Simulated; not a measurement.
**TaSe2: levels along high-symmetry lines**

```
Ta Se
1.0
     3.43000    0.00000    0.00000
    -1.71500    2.97047    0.00000
     0.00000    0.00000   12.71000
Ta Se
2 4
Direct
  0.00000 0.00000 0.25000
  0.00000 0.00000 0.75000
  0.33333 0.66667 0.11800
  0.66667 0.33333 0.61800
  0.33333 0.66667 0.38200
  0.66667 0.33333 0.88200
```

Atom numbers follow the list: Ta1, Ta2, Se3, Se4, Se5, Se6.

Conventional cell: a = 3.430 Å, b = 3.430 Å, c = 12.710 Å, α = 90.00°, β = 90.00°, γ = 120.00°. Ta (atom 1) has 6 Se at 2.60 Å as nearest neighbours. Around Se (atom 3) lie 3 Ta at 2.60 Å.

The cell is COD entry 2310532, as deposited and not checked against the literature; nothing was relaxed.

No spin–orbit coupling, which matters for the heavy atoms here.

Computed with an electronic-structure code, DFT, PBE, all-electron LAPW, scalar-relativistic.

Settings: a Γ-centred 7×7×2 k mesh, Fermi–Dirac smearing of 0.02 eV, basis error target 1 meV/atom, no spin polarisation; the mesh is coarse along some axis.

Points in fractions of the reciprocal vectors of this cell: Γ (0, 0, 0), M (0.5, 0, 0), K (0.333, 0.333, 0), A (0, 0, 0.5), L (0.5, 0, 0.5), H (0.333, 0.333, 0.5). The path joins them by straight lines in the order Γ–M–K–Γ–A–L–H–A–L; legs that retrace an earlier one aren't tabulated. Energies are in eV from the Fermi level.

Is there a gap?

none: bands cross the Fermi level, a metal.

List the levels between -20 and 9.5 eV at the symmetry points.


Γ: -19.89 (×2), -19.86 (×2), -19.85 (×6), -19.84 (×4), -14.32, -13.99, -13.23, -12.70, -6.22, -4.92, -2.81, -1.94 (×2), -1.89 (×2), -0.87 (×2), -0.82 (×2), -0.09, 0.25, 1.31, 3.11 (×2), 3.24 (×2), 3.37 (×2), 3.40 (×2), 4.33, 5.00, 7.44, 7.82, 9.12
M: -19.88 (×2), -19.87 (×2), -19.86 (×2), -19.85 (×2), -19.85 (×6), -12.58, -12.47, -12.34, -12.18, -5.79, -5.68, -4.77, -4.17, -3.70, -3.67, -2.61, -2.43, -2.36, -1.08, -0.92, -0.74, -0.57, -0.22, 3.22, 3.28, 3.50, 3.59, 3.61, 4.30, 4.56, 4.62, 5.12, 5.26, 6.97, 7.76, 7.92, 8.41
K: -19.88 (×2), -19.87 (×2), -19.86 (×2), -19.85 (×6), -19.85 (×2), -12.29 (×2), -12.13 (×2), -4.83, -4.74 (×2), -4.48, -4.08 (×2), -3.21 (×2), -3.16, -2.51, -1.89 (×2), 0.69 (×2), 2.23, 2.25, 3.71 (×2), 4.13 (×2), 5.13, 5.60 (×2), 6.94 (×2), 7.68, 7.96
A: -19.89 (×2), -19.86 (×2), -19.85 (×6), -19.84 (×4), -14.18 (×2), -12.94 (×2), -5.69 (×2), -1.91 (×4), -1.63 (×2), -0.85 (×4), 1.07 (×2), 3.16 (×4), 3.40 (×4), 4.69 (×2), 7.56 (×2)
L: -19.88 (×2), -19.87 (×2), -19.86 (×2), -19.85 (×2), -19.85 (×6), -12.54 (×2), -12.24 (×2), -5.72 (×2), -4.59 (×2), -3.61 (×2), -2.53 (×2), -1.73 (×2), -0.91 (×2), -0.29 (×2), 3.24 (×2), 3.44 (×2), 3.90 (×2), 4.90 (×2), 5.32 (×2), 6.95 (×2), 7.89 (×2)
H: -19.88 (×2), -19.87 (×2), -19.86 (×2), -19.85 (×6), -19.85 (×2), -12.29 (×2), -12.13 (×2), -4.77 (×2), -4.68 (×2), -3.94 (×2), -3.36 (×2), -2.82 (×2), -1.84 (×2), 0.73 (×2), 2.24 (×2), 3.37 (×2), 4.66 (×2), 5.23 (×2), 5.92 (×2), 7.21 (×2)

Run time: the run behind this (6 atoms in its input) needed 69 s of wall time on 2 threads (processor not recorded). The program was a development build.
